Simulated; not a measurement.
Band structure of TaInS2

```
Ta In S
1.0
     3.31575    0.00000    0.00000
    -1.65788    2.87152    0.00000
     0.00000    0.00000    8.83041
Ta In S
1 1 2
Cartesian
  0.0000 0.0000 4.4152
  1.6579 0.9572 0.0000
  1.6579 0.9572 5.9684
  1.6579 0.9572 2.8620
```

Atom numbers follow the list: Ta1, In2, S3, S4.

Structure from Materials Project entry mp-22332 (possibly hypothetical), not relaxed further.

Spin–orbit coupling is left out, though it moves levels of the heavy atoms by tenths of an eV or more.

Method: DFT, r2SCAN, all-electron LAPW, scalar-relativistic.

Settings: a Γ-centred 14×14×5 k mesh, Fermi–Dirac smearing of 0.05 eV, basis error target 1 meV/atom, no spin polarisation.

Points in fractions of the reciprocal vectors of this cell: Γ (0, 0, 0), M (0.5, 0, 0), K (0.333, 0.333, 0), A (0, 0, 0.5), L (0.5, 0, 0.5), H (0.333, 0.333, 0.5). The path joins them by straight lines in the order Γ–M–K–Γ–A–L–H–A–L; legs that retrace an earlier one aren't tabulated. Energies are in eV from the Fermi level.

(1) Metal or insulator at this level of theory?

(2) Tabulate bands 43 to 49, counted from the lowest band of the run, along the path.

Answers

(1) No gap opens: metallic or semimetallic.

(2) 
```
k (1/Å)  point  band 43  band 44  band 45  band 46  band 47  band 48  band 49
   0.00      Γ    -3.05    -1.96    -1.96     0.96     3.00     3.00     3.05
   0.27           -2.87    -2.30    -2.28     0.55     2.68     2.90     2.94
   0.55           -2.94    -2.90    -2.49    -0.38     2.79     2.88     3.08
   0.82           -3.42    -3.22    -2.18    -0.82     0.99     3.30     3.37
   1.09      M    -3.29    -2.20    -2.08    -1.71    -0.21     3.67     3.67
   1.25           -3.20    -2.58    -1.98    -1.58    -0.10     3.59     3.87
   1.41           -3.41    -3.18    -1.64    -1.28     0.12     3.13     3.54
   1.57           -3.82    -3.30    -1.16    -0.77     0.40     1.63     2.69
   1.73      K    -3.68    -3.46    -0.75    -0.15     0.14     0.79     2.35
   2.04           -3.73    -2.94    -2.67    -0.32     1.40     2.35     3.19
   2.36           -3.90    -2.75    -2.49    -0.47     2.64     2.84     3.43
   2.67           -2.84    -2.56    -2.21     0.43     2.65     2.79     3.01
   2.99      Γ    -3.05    -1.96    -1.96     0.96     3.00     3.00     3.05
   3.08           -3.04    -1.96    -1.96     0.80     3.01     3.01     3.05
   3.17           -2.83    -1.96    -1.96     0.38     3.02     3.02     3.05
   3.26           -2.13    -1.97    -1.97    -0.19     3.03     3.03     3.05
   3.34      A    -1.97    -1.97    -1.71    -0.56     3.03     3.03     3.04
   3.62           -2.72    -2.31    -1.51    -0.43     1.97     2.94     3.08
   3.89           -2.95    -2.48    -1.72    -0.56     1.61     2.93     3.49
   4.17           -3.46    -2.16    -1.88    -0.95     1.16     2.62     3.33
   4.44      L    -3.64    -2.06    -1.69    -0.92    -0.55     3.69     3.77
   4.60           -3.62    -2.50    -1.55    -0.68    -0.54     3.42     3.87
   4.75           -3.59    -3.36    -1.17    -0.48    -0.27     3.05     3.12
   4.91           -4.22    -3.65    -0.60    -0.31     0.15     1.63     2.60
   5.07      H    -4.04    -3.78     0.00     0.05     0.34     0.39     2.32
   5.39           -3.68    -3.38    -1.69    -0.24     1.57     2.28     2.32
   5.70           -3.27    -2.74    -1.64    -0.51     1.54     3.10     3.36
   6.02           -2.83    -2.49    -1.47    -0.40     1.82     2.89     3.06
   6.33      A    -1.97    -1.97    -1.71    -0.56     3.03     3.03     3.04
```

Timing: the run behind this (4 atoms in its input) took 4.1 min of wall time on one thread (processor not recorded). The program was a development build.
